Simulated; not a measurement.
MnAu (P4/mmm) under compression and expansion

The reference geometry is a structure from the Materials Project; nothing is relaxed.

Settings: PBE, 10×10×10 k mesh, Fermi–Dirac smearing of 0.03 eV. PAW means the program on its default frozen-core files; LAPW is all-electron LAPW. Site moments are integrated in spheres about the atoms, whose radii differ between the methods.

The first input and its command:

```yaml
crystal:
  lattice:
    - [3.188725, 0.0, 0.0]
    - [0.0, 3.188725, 0.0]
    - [0.0, 0.0, 3.309863]
  atoms:
    - { symbol: Mn, position: [0.5, 0.5, 0.5], spin: 4.0 }
    - { symbol: Au, position: [0.0, 0.0, 0.0] }
magnetization:
  spin_polarized: true
kpoints:
  mp_grid: { grid: [10, 10, 10] }
scf:
  occupations: { method: fermi_dirac, width: 0.03 }
  lower_state_search: "off"
hamiltonian:
  xc: pbe
  pseudopotentials: { kind: paw }
output:
  forces: true
  stress: true
  eigenvalues: true
  populations: true
```

Command: `dft run input.yaml --threads 1 --pin off --max-ram 3072MiB --backend cpu --events-out ev --progress --plain --runs-dir out`

The input for «volume scaled by 0.7» by LAPW differs from it in these lines, output keys apart:

```diff
-    - [3.188725, 0.0, 0.0]
-    - [0.0, 3.188725, 0.0]
-    - [0.0, 0.0, 3.309863]
+    - [2.831281688, 0.0, 0.0]
+    - [0.0, 2.831281688, 0.0]
+    - [0.0, 0.0, 2.9388406029]
-  pseudopotentials: { kind: paw }
+  pseudopotentials: { kind: all_electron, lapw: { basis_error: 0.001 } }
```

The cell shown is scaled evenly to other volumes, and every spin-polarised run starts from the same moments.

| V/V₀ | Å³/atom | M PAW (μB/cell) | M LAPW (μB/cell) | largest site moment, PAW (μB) | P PAW (GPa) | P LAPW (GPa) | F − F(unpolarised), PAW (meV/atom) |
| --- | --- | --- | --- | --- | --- | --- | --- |
| 0.7 | 11.78 | 3.36 | 3.36 | 3.04 | 91.1 | 91.1 | ? |
| 0.76 | 12.79 | 3.56 | 3.56 | 3.29 | 56.6 | 56.6 | -278 |
| 0.82 | 13.80 | 3.78 | – | 3.53 | 33.8 | – | -429 |
| 0.88 | 14.81 | 3.91 | 3.91 | 3.69 | 17.4 | 17.4 | ? |
| 0.94 | 15.82 | 4.03 | – | 3.84 | ? | – | -699 |
| 1 | 16.83 | 4.19 | 4.19 | 4.00 | -1.0 | -1.0 | -819 |
| 1.06 | 17.84 | 4.24 | – | 4.07 | -6.8 | – | -928 |
| 1.12 | 18.85 | 4.27 | 4.27 | 4.14 | -10.8 | -10.8 | -1024 |
| 1.2 | 20.19 | 4.37 | 4.37 | 4.24 | -13.8 | -13.8 | -1137 |

Q: What belongs in the row "0.94", column "P PAW (GPa)"?

A: 6.3.

Q: Give the missing entry: row "0.7", column "F − F(unpolarised), PAW (meV/atom)".

A: -122.

Q: Fill in "F − F(unpolarised), PAW (meV/atom)" for the row "0.88".

A: -570.

The moments survive down to the smallest volume, V/V₀ = 0.7 at 91 GPa, where the largest is 3.04 μB.

Q: How fast does the largest site moment change with volume about V₀?

A: d ln m/d ln V ≈ ln(4.074/3.838)/ln(1.06/0.94) = 0.50. Wider spacing narrows the bands and raises the moment.

Q: Fit a third-order Birch–Murnaghan equation to the PAW pressures of the magnetic runs between 0.85 and 1.11 V₀. What are the zero-pressure volume and bulk modulus?

A: V = 16.64 Å³/atom (0.989 V₀), B = 113 GPa, B′ = 4.7, with a worst miss of 0.23 GPa. Cell shape and inner coordinates are held, so these aren't the relaxed crystal's values unless symmetry fixes them.

 The runs typed with the search for lower states off end where their start leads. Spin–orbit coupling is left out although heavy atoms are present. The magnetic state is the one that this cell and start allow. It needn't be the compound's measured order, which may need a larger cell or be absent.

Cost: 24 timed runs behind this (inputs of 2 atoms) needed 1.6 to 62 s of wall time each (median 7.8 s), on one thread of Intel Xeon 6975P-C (Granite Rapids). The hosts were shared with other jobs. The program was a development build.
